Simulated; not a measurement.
## CsHgBr3: how the free axis answers a strain

CsHgBr3, Pm-3m, a = 5.534 Å. The structure is a COD entry; whether it is the stable form wasn't checked. The program: PBEsol, PAW, 420 eV, Γ-centred 6×6×6 mesh on 5 atoms, Gaussian smearing 0.10 eV; no spin polarisation. Series: uniaxial strain along c, with a, b and atoms relaxed; x is the strain in per cent. y is the change of a in per cent of 5.534 Å.

```
x (%) y (%)
 -3.0   0.90
 -2.0   0.59
 -1.0   0.27
  0.0   0.00
  1.0      ?
  2.0  -0.60
  3.0  -0.86
```

Fit y = c1 x + c2 x² to the other rows, say what c1 measures, and predict the missing y.

Least squares on the rows shown. y = −0.2936 x + 0.001520 x². So −c1 = 0.294 is Poisson's ratio for this pair of axes. At x = 1.0 the fit asked for gives -0.29 %. The run gave -0.32 %, so the fit is 0.03 % too high, a small miss on the scale of the series.

Spin–orbit coupling is left out, which can shift energies with elements as heavy as these.

Symmetry holds off the tilts and polar distortions that many cubic perovskites undergo.

Timing: 7 of the runs behind this (inputs of 5 atoms) took 6.3 to 26 s of wall time each (median 25 s), on one thread of Arm Neoverse V1 or Intel Xeon 6975P-C (Granite Rapids). The hosts were shared with other jobs. The program was a development build.
